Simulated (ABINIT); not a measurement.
Crystal: NbC (Niobocarbide).

```
Nb C
1.0
     0.00000    2.23455    2.23455
     2.23455    0.00000    2.23455
     2.23455    2.23455    0.00000
Nb C
1 1
Direct
  0.00000 0.00000 0.00000
  0.50000 0.50000 0.50000
```

Base run:

```yaml
Program: ABINIT 10.8.3 (patched build)
Functional: WC
Potentials_or_basis: JTH PAW PBE v2.0
Cutoff: 517 eV
k_mesh: 10 × 10 × 10
Occupations: fermi-dirac, width 0.05 eV
Spin: no spin polarisation
```

Its results: band gap on the k mesh none (metal or under the smearing width); pressure -3.2 GPa.

Q: After a change of settings the same cell gave: band gap on the k mesh none (metal or under the smearing width); pressure 12.6 GPa. Which change was it?
A. functional from WC to SOGGA; spin from no spin polarisation to spin-orbit coupling, no magnetisation
B. functional from WC to AM05; spin from no spin polarisation to spin-orbit coupling, no magnetisation
C. functional from WC to rPW86PBE
D. functional from WC to PBEsol; spin from no spin polarisation to spin-orbit coupling, no magnetisation

A: C.

Caveats: the PAW data sets were made with another functional, which shifts forces and pressure a little.

Runs at the PBE level aren't shown here.

Cost: 12 timed runs behind this (inputs of 2 atoms) took 7.9 s to 2.5 min of wall time each (median 66 s), on one thread of Arm Neoverse V1 or Arm Neoverse V2. For example: PBEsol single point, 7.9 s; AM05 band structure with spin-orbit coupling, 2.5 min. Launch command: `abinit run.abi > log 2>&1`. This isn't a like-for-like benchmark. The hosts were shared with other jobs.
